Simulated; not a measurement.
The cell is COD entry 7221211, as deposited and not checked against the literature; nothing was relaxed.

BaGe2: DFT, PBE, all-electron PAW with datasets made for the crystal, scalar-relativistic.

```yaml
crystal:
  lattice:
    - [-2.3775, 2.3775, 7.3655]
    - [2.3775, -2.3775, 7.3655]
    - [2.3775, 2.3775, -7.3655]
  atoms:
    - { symbol: Ba, position: [0.0, 0.0, 0.0] }
    - { symbol: Ba, position: [0.75, 0.25, 0.5] }
    - { symbol: Ge, position: [0.415, 0.415, 0.0] }
    - { symbol: Ge, position: [0.165, 0.665, 0.5] }
    - { symbol: Ge, position: [0.335, 0.835, 0.5] }
    - { symbol: Ge, position: [0.585, 0.585, 0.0] }
kpoints:
  mp_grid: { grid: [6, 6, 8] }
  band_path:
    path:
      - [0.0, 0.0, 0.0]
      - [0.0, 0.0, 0.5]
      - [0.25, 0.25, 0.25]
      - [0.0, 0.5, 0.0]
      - [0.0, 0.0, 0.0]
      - [0.5, 0.5, -0.5]
      - [0.2760481325, 0.7239518675, -0.2760481325]
      - [-0.2760481325, 0.2760481325, 0.2760481325]
      - [0.0, 0.0, 0.0]
    npoints: 8
scf:
  occupations: { method: fermi_dirac, width: 0.05 }
hamiltonian:
  xc: pbe
  pseudopotentials: { kind: all_electron, datasets: crystal }
output:
  forces: true
  stress: true
  eigenvalues: true
  efg: { contact_densities: true }
```

Output:

```
Warning: crystal.symmetry: narrowed to the stabiliser of the k-point mesh — unitary ops 16 → 4; excluded 12 operations that carry a point of the 6×6×8 mesh (shift [0, 0, 0]) off the mesh (the run samples exactly the mesh kpoints.mp_grid names, as under crystal.symmetry.detect: false, and its converged state has the mesh's symmetry, not the crystal's; ε∞, the Born charges and the force constants of a linear response (`dielectric:` by the response, `phonons.method: dfpt`) are averaged over those of the crystal's operations that the state keeps within a tolerance, where `mesh_tensors`, `unaveraged_element` or `gamma_mean_max_change_ev_ang2` stands beside them; a row that `dielectric.field_direction` solves alone is averaged likewise, with nothing beside; a Γ-centred mesh of equal divisions is mapped onto itself by every operation and keeps the whole group, as does a half-shifted one under kpoints.further_shifts: images)
basis.fft_grid_basis auto: the FFT boxes are laid along the combinations [[1, 0, 1], [0, 1, 1], [0, 0, 1]] of the cell's own vectors, 4.755, 4.755 and 8.097 Å long. The dense box has 27×27×45 points. Along the cell's own vectors, as sized, it would have 45×45×45, 2.78 times as many. Of the 16 symmetry operations that the crystal satisfies within crystal.symmetry.tolerance (time reversal apart; of a slab, those that keep its plane) the dense box along the cell's own vectors carries 16, and the one as laid loses 12 of those. basis.fft_grid_basis: typed keeps the cell's own vectors: state it where this run's energies or levels are differenced outside the engine with another run's, or held beside a run that keeps those vectors.
hamiltonian.pseudopotentials.datasets: crystal makes datasets for this crystal and solves the spheres of its atoms anew in each pass: cutoff 280.0 eV, the density's 1120.0 eV; for an error of 0.50 meV an atom under PBE, 3.0 meV for the cell; an energy difference from a run of another recipe may be off by several times the error for the cell, under r2SCAN by more, where some 0.1 meV an atom stays at smaller errors; Ge in spheres of 1.249 Å, 14 of its electrons in bands; Ba in spheres of 1.376 Å, 10 of its electrons in bands
Ba: output.efg is read without spin–orbit coupling, which moves field gradients at and beside such atoms by some per cent and up to a factor of two; PAW files take it under magnetization.noncollinear and magnetization.spin_orbit
Engine: dft
Pseudopotentials: kind: all_electron
Pseudopotential: Ba, paw, valence charge 10, recommended cutoff 280 eV (normal), Koelling and Harmon's equation, gaussian nucleus
Pseudopotential: Ge, paw, valence charge 14, recommended cutoff 280 eV (normal), Koelling and Harmon's equation, gaussian nucleus
Functional definition: PBE
  parameter kappa = 0.804
  parameter beta = 0.06672455060314922
  exchange = pbe_x(kappa = kappa, mu = beta*pi^2/3)
  correlation = pbe_c(beta = beta)
Crystal: 6 atoms, lattice volume = 166.534 Å³
Basis set: ecut = 280 eV, 1777 PW (Γ), FFT grids on a1+a3, a2+a3, a3, exchange–correlation on 54×54×90 points (8 copies of the dense FFT grid, shifted against one another)
Bands: 46, of which v1, the nominal top of the filled ones, is band 38 counted from 1 (37 counted from 0)
Symmetry: 4 space group operations
k-points: 89 of 288
Non-local potential: Ba, projectors of the file, l = 0: 2, l = 1: 2, l = 2: 2, l = 3: 2
Non-local potential: Ge, projectors of the file, l = 0: 1, l = 1: 1, l = 2: 2
PAW form: soft (Blöchl's): semilocal exchange-correlation on the pseudo side does not see the compensation charge
PAW one-centre angular grid: Ba, 194 points (default); XC on its mesh's 1851 points in the sphere
PAW one-centre angular grid: Ge, 590 points (default); XC on its mesh's 1879 points in the sphere
Initial density: superposition of atomic densities (neutral atoms: chi_scale 0, normalization atom)
Initial wavefunctions: pseudopotential atomic-orbital guess
Functional: x = pbe(κ = 0.804, μ = 0.2195149727645171), c = pbe(β = 0.06672455060314922)
iter 1 solved again at ethr=6.37e-4 eV; its pass at ethr=1.00e-1 eV (dr2=4.84e-1 eV) is discarded
SCF iter   1: F=—  HF=-671212.892648 eV  |F-HF|=—  |Δ(HF+E_count)|=         —  Δρ=1.66e-2  dr2=4.62e-1  ethr=6.37e-4  ⟨swp⟩=7.7  Hψ=24518  notcnv=0
preconditioner: auto → Kerker (q_TF=auto, 2.394 Å⁻¹)  [metal: Δε(μ)=0.007 eV  Ē_g=19.208 eV  σ=0.050 eV  W_gap=0.03  n_scr=32 (ndim 8)  ℏωp=24.4 eV  f_vac=0.000  D(μ)=3.13/eV (n_scr^D=20)]
SCF iter   2: F=—  HF=-671212.908595 eV  |F-HF|=—  |Δ(HF+E_count)|=   1.59e-2  Δρ=1.13e-2  dr2=2.34e-1  ethr=6.08e-4  ⟨swp⟩=2.3  Hψ=8141  notcnv=0  defer=7
SCF iter   3: F=—  HF=-671212.904221 eV  |F-HF|=—  |Δ(HF+E_count)|=   4.37e-3  Δρ=2.87e-3  dr2=2.40e-2  ethr=3.08e-4  ⟨swp⟩=4.3  Hψ=10288  notcnv=0  defer=41
iter 4 solved again at ethr=1.94e-6 eV; its pass at ethr=3.16e-5 eV (dr2=1.48e-3 eV) is discarded
SCF iter   4: F=—  HF=-671212.911320 eV  |F-HF|=—  |Δ(HF+E_count)|=   7.10e-3  Δρ=8.31e-4  dr2=1.48e-3  ethr=1.94e-6  ⟨swp⟩=3.2  Hψ=19171  notcnv=0  defer=9
SCF iter   5: F=—  HF=-671212.910820 eV  |F-HF|=—  |Δ(HF+E_count)|=   5.00e-4  Δρ=3.45e-4  dr2=1.80e-4  ethr=1.94e-6  ⟨swp⟩=3.1  Hψ=10224  notcnv=0  defer=7
SCF iter   6: F=—  HF=-671212.910713 eV  |F-HF|=—  |Δ(HF+E_count)|=   1.07e-4  Δρ=1.65e-4  dr2=6.13e-5  ethr=2.37e-7  ⟨swp⟩=3.0  Hψ=9678  notcnv=0  defer=4
SCF iter   7: F=—  HF=-671212.910727 eV  |F-HF|=—  |Δ(HF+E_count)|=   1.46e-5  Δρ=8.96e-5  dr2=2.07e-5  ethr=8.07e-8  ⟨swp⟩=2.8  Hψ=7636  notcnv=0  defer=3
SCF iter   8: F=—  HF=-671212.910734 eV  |F-HF|=—  |Δ(HF+E_count)|=   7.41e-6  Δρ=1.64e-5  dr2=6.76e-7  ethr=2.72e-8  ⟨swp⟩=3.1  Hψ=8257  notcnv=0  defer=3
SCF iter   9: F=-671212.910735 eV  HF=-671212.910735 eV  |F-HF|=7.92e-9  |Δ(HF+E_count)|=   2.51e-7  Δρ=5.51e-6  dr2=7.40e-8  ethr=8.89e-10  ⟨swp⟩=4.1  Hψ=11678  notcnv=0  defer=3
SCF 1 converged in 9 iterations: F = -671212.910735 eV  dr2 = 7.40e-8
  Residual-converged pass: ⟨swp⟩=4.1  Hψ=11556  notcnv=0  max |occ|·‖R‖ = 6.6e-6 eV (tolerance 6.7e-6 eV)  dr2=7.51e-8  dr2_onsite=9.92e-9  max |Δocc| = 7.2e-9
  greatest PAW one-centre occupation: 0.997 electrons in one spin orbital (limit 2), on the Ge atom at site 3 (counted from 0), in its partial waves of l = 2
NSCF: frozen V_eff on 65 k-points
SCF converged after 9 iterations
Free energy (F): -671212.910735 eV
Harris-Foulkes:  -671212.910735 eV  (|F-HF|=7.92e-9)
Internal energy: -671212.887125 eV  (E = F + TS)
E sigma→0 (E₀):  -671212.898930 eV
Entropy (-TS):   -0.023610 eV (-3.935 meV/atom)
Past the cutoff: the bands carry plane waves up to 1.75 times it, of which those up to 1.5 times it add -0.000279 eV an atom, each by itself; the spheres take 0.000394 eV an atom off the energy for waves past 1.75 times it
By the cutoff:   a pressure is off by up to 0.007 GPa (1.2 times the spheres' own share and the shells' term, over an atom's volume, and 0.004 GPa: a bound that held against runs at twice the plane waves)
Past the cutoffs: a stress includes 0.0020 GPa for waves and charges beyond them, in addition to the slope of what the spheres take
In the spheres:  the bands' charges fall short by 1.8e-7 e at most (sound up to 1e-3)
Fermi energy:    11.249123 eV
--- Per-component energies (eV) ---
  The terms above E_closure are by the made datasets' own strengths, without shells solved beside the bands.
--- Forces (eV/Å), atoms counted from 1 ---
  atom   1  Ba     0.00140045    -0.00140045     0.00000000
  atom   2  Ba    -0.00140045     0.00140045     0.00000000
  atom   3  Ge    -0.00014658    -0.00156040     0.22405420
  atom   4  Ge    -0.00156040    -0.00014658     0.22405420
  atom   5  Ge     0.00014658     0.00156040    -0.22405420
  atom   6  Ge     0.00156040     0.00014658    -0.22405420
  max |Σ_I F_I| component: 5.55e-17 eV/Å
--- Stress (GPa, compression-positive) ---
        1.557604       0.027526       0.019653
        0.027526       1.557604       0.019653
        0.019653       0.019653       0.991168
  P = ⅓ Tr σ = 1.3688 GPa (13.688 kbar)
--- PAW observables at the nuclei: V_zz in 10²¹ V/m², potentials from the cell's mean, atoms counted from 1 ---
  atom   1  Ba V_zz =    -1.575095   η = 0.0034   by run symmetry: allowed
            electrostatic potential = -9623.664474 V   contact ρ = 2065103.759676 e/Å³
  atom   2  Ba V_zz =    -1.575095   η = 0.0034   by run symmetry: allowed
            electrostatic potential = -9623.664474 V   contact ρ = 2065103.759676 e/Å³
  atom   3  Ge V_zz =   -10.203321   η = 0.9386   by run symmetry: allowed
            electrostatic potential = -4323.219284 V   contact ρ = 210336.649607 e/Å³
  atom   4  Ge V_zz =   -10.203321   η = 0.9386   by run symmetry: allowed
            electrostatic potential = -4323.219284 V   contact ρ = 210336.649607 e/Å³
  atom   5  Ge V_zz =   -10.203321   η = 0.9386   by run symmetry: allowed
            electrostatic potential = -4323.219284 V   contact ρ = 210336.649607 e/Å³
  atom   6  Ge V_zz =   -10.203321   η = 0.9386   by run symmetry: allowed
            electrostatic potential = -4323.219284 V   contact ρ = 210336.649607 e/Å³
--- Band table (eV; the first three rows and the last of 89) ---
  k-point 0: bands = ["-16.2109", "-16.1706", "-13.0749", "-13.0647", "-13.0313", "-13.0311", "-13.0099", "-12.9707", "-12.9637", "-12.9633", "-12.9623", "-12.9609", "-12.9201", "-12.8980", "-12.8907", "-12.8905", "-12.8887", "-12.8823", "-12.8819", "-12.8679", "-12.8371", "-12.8287", "-1.9182", "-1.4551", "-1.4550", "-1.4385", "-1.4384", "-1.2900", "0.5676", "2.9105", "3.3719", "7.7389", "8.6944", "8.6946", "9.7978", "9.9491", "9.9492", "10.4028", "12.1404", "12.1902", "13.3132"]
  k-point 1: bands = ["-16.2069", "-16.1700", "-13.0807", "-13.0695", "-13.0358", "-13.0250", "-13.0191", "-12.9743", "-12.9688", "-12.9591", "-12.9550", "-12.9483", "-12.9171", "-12.9023", "-12.8942", "-12.8913", "-12.8875", "-12.8784", "-12.8780", "-12.8666", "-12.8377", "-12.8288", "-1.8669", "-1.5596", "-1.5010", "-1.4913", "-1.4717", "-1.2853", "0.8445", "2.9304", "3.3600", "6.9579", "8.0426", "9.3397", "9.6841", "9.8260", "10.0760", "11.2457", "12.1410", "12.3240", "12.5657"]
  k-point 2: bands = ["-16.1967", "-16.1693", "-13.0908", "-13.0805", "-13.0454", "-13.0350", "-13.0132", "-12.9817", "-12.9626", "-12.9543", "-12.9422", "-12.9356", "-12.9120", "-12.9086", "-12.9020", "-12.8937", "-12.8786", "-12.8727", "-12.8724", "-12.8638", "-12.8389", "-12.8297", "-1.7480", "-1.7148", "-1.5970", "-1.5537", "-1.5408", "-1.2945", "1.3528", "3.0540", "3.0640", "5.9833", "7.7603", "8.6822", "9.5310", "10.2581", "10.7773", "10.9948", "11.8721", "12.7353", "13.0187"]
  k-point 88: bands = ["-16.1908", "-16.1908", "-13.0697", "-13.0697", "-13.0316", "-13.0316", "-12.9933", "-12.9933", "-12.9661", "-12.9661", "-12.9613", "-12.9613", "-12.8992", "-12.8992", "-12.8930", "-12.8930", "-12.8863", "-12.8863", "-12.8753", "-12.8753", "-12.8335", "-12.8335", "-1.6554", "-1.6554", "-1.5179", "-1.5179", "-1.3738", "-1.3738", "1.3743", "1.3743", "5.6261", "5.6261", "8.7398", "8.7398", "9.9089", "9.9089", "9.9538", "9.9538", "12.5120", "12.5120", "13.1807"]
```

Cost: the run behind this (6 atoms in its input) took 78 s on 2 threads (processor not recorded). The program was a development build.
